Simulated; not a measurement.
An elastic constant from a strain scan in Al

Level of theory: DFT PBEsol, scalar-relativistic, plane waves, PAW. Cutoff 420 eV, Γ-centred 26×26×26 k-points, Gaussian smearing of 0.15 eV. No spin polarisation. Energies are free energies at this smearing, counted from the undisturbed cell; pressure is positive in compression.

Zero of the scan (relaxed at this level; with this scan's settings it stands at -0.1 GPa; this bcc form isn't the usual structure):

```xyz
1
Lattice="-1.6064 1.6064 1.6064 1.6064 -1.6064 1.6064 1.6064 1.6064 -1.6064" Properties=species:S:1:pos:R:3 pbc="T T T"
Al    0.0000    0.0000    0.0000
```

The cell is strained by ε times the Voigt pattern (0, 0, 0, 0, 0, 1) (xx, yy, zz, yz, xz, xy; engineering shear) with fractional coordinates fixed. The cell holds 1 atom in V0 = 16.58 Å³. The stress column is τ = (1/V0) dE/dε, got from the stress tensor σ (compression positive) at each point as −det(1 + εP) σ : P(1 + εP)⁻¹, with P the pattern as a tensor.

| ε | ΔE (meV/atom) | τ (GPa) |
| --- | --- | --- |
| -0.1312 | 40.840 | -6.391 |
| -0.1125 | 29.603 | -5.224 |
| -0.0937 | 20.409 | -4.255 |
| -0.0750 | 13.032 | -3.385 |
| -0.0562 | 7.253 | -2.538 |
| -0.0375 | 3.239 | -1.607 |
| -0.0187 | 0.887 | -0.854 |
| 0.0000 | 0.000 | 0.000 |
| 0.0187 | 0.887 | 0.854 |
| 0.0375 | 3.239 | 1.607 |
| 0.0562 | 7.253 | 2.538 |
| 0.0750 | 13.032 | 3.385 |
| 0.0937 | 20.409 | 4.255 |
| 0.1125 | 29.603 | 5.224 |
| 0.1312 | 40.840 | 6.391 |
| 0.1500 | ? | ? |

Q: Which combination of elastic constants does this scan measure, and how large is it?

A: For small ε, τ = τ0 + Kε with K = pᵀCp, which for this pattern is C44 in the cubic axes. The parabola through τ at ε = -0.0187, 0 and 0.0187 has slope K = 46 GPa at zero. The energies per cell, E = NΔE, of the same two points give K = 2[E(ε₊)/ε₊ − E(ε₋)/ε₋]/[(ε₊ − ε₋)V0] = 49 GPa; a fourth-order term in the energy shifts the first figure twice as much as the second, so 2 × 49.0 − (45.7) = 52.4 GPa is a better limit for small strain, as far as the energies carry no numerical noise.

Q: Predict the withheld row at ε = 0.1500 from the harmonic law, and compare.

A: ΔE = V0(τ0 ε + Kε²/2)/N = 53.184 meV/atom and τ = 6.85 GPa. The calculation gives 54.217 meV/atom and 7.32 GPa, a miss of 1.9 % of the harmonic energy, so the harmonic law still holds here.

In a metal these slopes depend on the k mesh and the smearing.

Time and hardware: 9 of the runs behind this (PBEsol single point) took 1.9 to 16 s of wall time each (median 15 s), on 1 to 2 threads of Arm Neoverse V1 or Arm Neoverse V2. Launch command of the longest: `dft run input.yaml --threads 1 --pin off --max-ram 2560MiB --backend cpu --events-out ev --progress --plain --runs-dir out`. The hosts were shared with other jobs. The program was a development build.
